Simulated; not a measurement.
Debugging an equation of state with a fit of ZrO2, space group P4_2/nmc (the Python package of the program (0.2.0)).

`run_eos.py`:
```python
"""Bulk modulus of ZrO2 from an E(V) curve."""

import dft as az
import numpy as np

VECTORS = np.array([
    [3.5961, 0.0, 0.0],
    [0.0, 3.5961, 0.0],
    [0.0, 0.0, 5.177],
])
SITES = [
    ("Zr", [0.0, 0.0, 0.0]),
    ("Zr", [0.5, 0.5, 0.5]),
    ("O", [0.0, 0.5, 0.203]),
    ("O", [0.0, 0.5, 0.703]),
    ("O", [0.5, 0.0, 0.297]),
    ("O", [0.5, 0.0, 0.797]),
]


def make_crystal(cell):
    crystal = az.Crystal(lattice=az.Lattice.of(cell))
    for symbol, position in SITES:
        crystal = crystal.atom(symbol, position)
    return crystal

# scale the volume, keep shape and fractions
volumes, energies = [], []
for scale in np.linspace(0.92, 1.08, 7):
    cell = VECTORS * scale ** (1 / 3)
    setup = (
        make_crystal(cell).calculation()
        .functional("pbe", dispersion="d3bjatm")
        .pseudopotentials("paw")
        .basis(34 * az.Ry)
        .occupations("Fixed")
        .relax()
        .elastic("clamped_ion")
        .kpoints(6, 6, 4)
    )
    rep = setup.run(threads=1, pin="off").report
    volumes.append(abs(np.linalg.det(cell)) / len(SITES))
    energies.append(rep["free_energy_ev"] / len(SITES))
    print(f"V = {volumes[-1]:8.4f} A^3/atom  F = {energies[-1]:.5f} eV/atom")

# third-order Birch-Murnaghan: a cubic in V^(-2/3)
x = np.array(volumes) ** (-2 / 3)
poly = np.polynomial.Polynomial.fit(x, energies, 3).convert()
roots = poly.deriv().roots()
x0 = min((r.real for r in roots if abs(r.imag) < 1e-9 and poly.deriv(2)(r.real) > 0), key=lambda r: abs(r - x.mean()))
v0 = x0 ** -1.5
b0 = 4 / 9 * poly.deriv(2)(x0) * v0 ** (-7 / 3) * 160.21766
b1 = 4 + 2 / 3 * x0 * poly.deriv(3)(x0) / poly.deriv(2)(x0)
print(f"V0 = {v0:.4f} A^3/atom, B0 = {b0:.1f} GPa, dB/dP = {b1:.2f}")
```

Output of `python run_eos.py`:
```text
Traceback (most recent call last):
  File "run_eos.py", line 38, in <module>
    .elastic("clamped_ion")
     ~~~~~~~^^^^^^^^^^^^^^^
  ...
dft.errors.InputError: .elastic: this is already a relax run, and a run has one kind. Branch from the calculation before .relax(…) to get a elastic run with the same settings
```
(Library frames cut from the traceback.)

Find the fault and give the corrected script.

The fault: two kinds of run are asked of one calculation. The correction:

```diff
--- before
+++ after
@@ -36,4 +36,2 @@
         .occupations("Fixed")
-        .relax()
-        .elastic("clamped_ion")
         .kpoints(6, 6, 4)
```

The mended script runs so:

Running `python run_eos.py` prints:
```text
V =  10.2655 A^3/atom  F = -1774.80755 eV/atom
V =  10.5630 A^3/atom  F = -1774.84745 eV/atom
V =  10.8606 A^3/atom  F = -1774.87130 eV/atom
V =  11.1581 A^3/atom  F = -1774.88120 eV/atom
V =  11.4557 A^3/atom  F = -1774.87892 eV/atom
V =  11.7532 A^3/atom  F = -1774.86605 eV/atom
V =  12.0508 A^3/atom  F = -1774.84392 eV/atom
V0 = 11.2464 A^3/atom, B0 = 237.3 GPa, dB/dP = 4.19
```

Notes:
- Total energies depend on the potentials; only differences at equal settings carry meaning.
- The run is spin-unpolarised.
- Shape and fractional positions are held along the curve, so the bulk modulus is an upper value where they are free to relax.
- This is a high-temperature or high-pressure form, not the ambient phase.
- The starting cell is as deposited in a crystallographic database; the results hold for this polymorph, which needn't be the stable one.
- By the engine's processor time: 18 s on 1 thread of Intel(R) Xeon(R) Processor @ 2.30GHz (shared host), peak memory 0.54 GiB.
